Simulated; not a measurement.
## Two runs on CsCl

The cell is COD entry 9008620, as deposited and not checked against the literature; nothing was relaxed.

First run: DFT, PBE, all-electron LAPW, non-relativistic.

Command: `dft run input.yaml --threads 1 --pin off --max-ram 2048MiB --backend cpu --events-out ev --progress --plain --runs-dir out` The run took 6.6 s on 1 thread of Arm Neoverse V1, on a shared host, peak memory 0.24 GiB.

```yaml
crystal:
  lattice:
    - [0.0, 3.51, 3.51]
    - [3.51, 0.0, 3.51]
    - [3.51, 3.51, 0.0]
  atoms:
    - { symbol: Cs, position: [0.0, 0.0, 0.0] }
    - { symbol: Cl, position: [0.5, 0.5, 0.5] }
kpoints:
  mp_grid: { grid: [6, 6, 6] }
  band_path:
    path:
      - [0.0, 0.0, 0.0]
      - [0.5, 0.0, 0.5]
      - [0.625, 0.25, 0.625]
      - [0.375, 0.375, 0.75]
      - [0.0, 0.0, 0.0]
      - [0.5, 0.5, 0.5]
      - [0.5, 0.25, 0.75]
      - [0.5, 0.0, 0.5]
    npoints: 5
scf:
  occupations: { method: fermi_dirac, width: 0.02 }
hamiltonian:
  xc: pbe
  pseudopotentials:
    kind: all_electron
    lapw: { basis_error: 0.0005 }
    relativity: none
output:
  forces: true
  stress: true
  eigenvalues: true
```

Result: converged; pressure 0.50 GPa; gap on the k mesh 5.25 eV; 7 SCF iterations.

Spin–orbit coupling is left out, though it moves levels of the heavy atoms by tenths of an eV or more.

The input is then changed:

```diff
@@ -8,5 +8,5 @@
     - { symbol: Cl, position: [0.5, 0.5, 0.5] }
 kpoints:
-  mp_grid: { grid: [6, 6, 6] }
+  mp_grid: { grid: [3, 3, 3] }
   band_path:
     path:
@@ -22,4 +22,5 @@
 scf:
   occupations: { method: fermi_dirac, width: 0.02 }
+  algorithm: density_mixing
 hamiltonian:
   xc: pbe
```

(1) What does the second run give?

Answers

(1) It converged; energy at zero smearing +0.4 meV/atom from the first run; pressure 0.51 GPa; gap on the k mesh 5.27 eV (the mesh can miss the band edges); 7 SCF iterations.
